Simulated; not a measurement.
ZrO2:

```
CELL_PARAMETERS angstrom
3.59610 0.00000 0.00000
0.00000 3.59610 0.00000
0.00000 0.00000 5.17700
ATOMIC_POSITIONS crystal
Zr 0.50000 0.50000 0.50000
Zr 0.00000 0.00000 0.00000
O 0.50000 0.00000 0.79700
O 0.50000 0.00000 0.29700
O 0.00000 0.50000 0.70300
O 0.00000 0.50000 0.20300
```

```yaml
Program: an electronic-structure code
Task: relaxation of cell and atoms
Functional: BLYP
Dispersion: D4
Potentials_or_basis: built-in PAW
Cutoff: "420 eV (not typed: the program's choice for these potentials)"
k_mesh: 7 × 7 × 5
Occupations: fermi-dirac, width 0.05 eV
Spin: no spin polarisation
```

At the start: volume 11.16 Å³/atom.

Problem. How do energy, volume and symmetry change on relaxing?

Solution. It ends after 9 steps and the volume is 11.55 Å³/atom (+3.5 %); space group P4_2/nmc (No. 137, to 0.05 Å).

Step by step:
```
step  energy change (eV)  largest force (eV/Å)  volume (Å³)
   1              0.0000                0.0539        66.95
   2             -0.0181                0.1629        68.91
   3             -0.0217                0.0961        68.93
   4             -0.0269                0.0656        68.87
   5             -0.0295                0.0071        69.07
   6             -0.0292                0.0000        69.14
   7             -0.0446                0.0011        69.14
   8             -0.0439                0.0004        69.30
   9             -0.0448                0.0006        69.30
```

Final structure:
```
Zr O
1.0
     3.62084    0.00000    0.00000
     0.00000    3.62084    0.00000
     0.00000    0.00000    5.28617
Zr O
2 4
Cartesian
  1.8104 1.8104 2.6431
  0.0000 0.0000 0.0000
  1.8104 0.0000 4.2707
  1.8104 0.0000 1.6276
  0.0000 1.8104 3.6586
  0.0000 1.8104 1.0155
```

Caveat: the plane-wave basis is chosen anew once the cell has moved, so the energies of steps on either side of that aren't comparable; the pressure holds a Pulay correction of +0.9 GPa for the finite cutoff; the PAW data sets come from PBE, with cores solved anew for the run's functional, which leaves a small shift of forces and pressure.

Time and hardware: the BLYP+D4 cell relaxation behind this (6 atoms in its input) took 20 s (wall time) on 2 threads of Arm Neoverse V1, with a peak memory of 0.37 GiB. The command was `dft run input.yaml --threads 2 --pin off --max-ram 5632MiB --backend cpu --events-out ev --progress --plain --runs-dir out`. The host was shared with other jobs. The program was a development build.
